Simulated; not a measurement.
The system is MgTe.

```
Te Mg
1.0
     0.00000    2.97240    2.97240
     2.97240    0.00000    2.97240
     2.97240    2.97240    0.00000
Te Mg
1 1
Direct
  0.50000 0.50000 0.50000
  0.00000 0.00000 0.00000
```

The cell comes from a database or a generator and needn't be the stable form of this composition.

Program: an electronic-structure code. Alike in all runs: task single point; level HSE06 form with a typed share of exact exchange; potentials or basis built-in PAW; no spin polarisation; cell as given; k mesh 4 × 4 × 4; cutoff (eV) 420; smearing fermi-dirac 0.05 eV; the mesh is coarse, so values aren't converged.

Problem. Order these runs on this cell by their band gap on the k mesh, lowest first.
A. share of exact exchange 0.15
B. share of exact exchange 0.25
C. share of exact exchange 0.05

Solution. C (0.55 eV), A (0.82 eV), B (1.09 eV).

Caveats: all runs use coarse meshes; spin-orbit coupling is left out, which moves the levels of the heavy elements.

A k mesh can miss the band edges.

Run times: 3 timed runs behind this (inputs of 2 atoms) took 8.6 to 9.1 s of wall time each, on 2 threads of Intel Xeon Platinum 8223CL (Skylake/Cascade Lake). The hosts were shared with other jobs. The program was a development build.
